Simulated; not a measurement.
# Se on an O site in TiO2

Computed with a plane-wave PAW code (scalar-relativistic, PAW set soft_2): PBE, no spin polarisation, 420 eV cutoff, k-mesh 2×2×2 shifted by half a step.

The relaxed host crystal (Kohn–Sham gap 2.12 eV):

```xyz
6
Lattice="-1.8996 1.8996 4.8489 1.8996 -1.8996 4.8489 1.8996 1.8996 -4.8489" Properties=species:S:1:pos:R:3 pbc="T T T"
Ti    0.0000    0.0000    0.0000
Ti    0.0000    1.8996    2.4244
O     0.0000    1.8996    4.4268
O     0.0000    0.0000    2.0024
O     0.0000    1.8996    0.4220
O     0.0000    0.0000    7.6953
```

Supercell of 30 atoms, rows of the matrix [[-1,0,-2],[0,-2,-1],[-1,1,1]] times the cell vectors; Se on an O site at (0.956, 0.456, 0.500) in fractions of the cell above. Atoms are relaxed at the host's cell.

Question: How does the lattice relax around the defect, and where do the electrons go?

Answer: Distances from the Se atom (Å), by shell of the perfect crystal:

```csv
shell,perfect crystal,"relaxed, charge 0"
3 Ti,1.96 (1.95 to 2.00),2.35 (2.32 to 2.40)
2 O,2.47,2.73
4 O,2.82,2.94 (2.93 to 2.96)
```

| charge | gap of the cell on the mesh (eV) | carriers |
| --- | --- | --- |
| 0 | 1.14 | none in the bands |

On this mesh the host's own supercell has a gap of 2.32 eV.

Formation energy of the neutral defect: 5.84 eV, taking atoms from and to the elements' standard states (no corrections for gases), so it belongs to those chemical potentials alone.

Caveats: semilocal functionals make gaps too small, which shifts levels too; small supercell, so energies and levels can be off by tenths of an eV; the atoms kept the symmetry of the start, so a distorted state could lie lower.

Run times: 4 of the runs behind this (inputs of 6 to 30 atoms) took 1.6 to 54 s of wall time each, on 8 threads of Arm Neoverse V2. Of these: PBE single point (30 atoms), 1.6 s; PBE cell relaxation (6 atoms), 11 s; PBE relaxation (30 atoms), 54 s. Launch command: `dft run input.yaml --threads 8 --pin off --max-ram 16384MiB --backend cpu --events-out ev --progress --plain --runs-dir out`. The times give a sense of scale, and aren't a controlled comparison. The machines were shared with other jobs. The program was a development build.
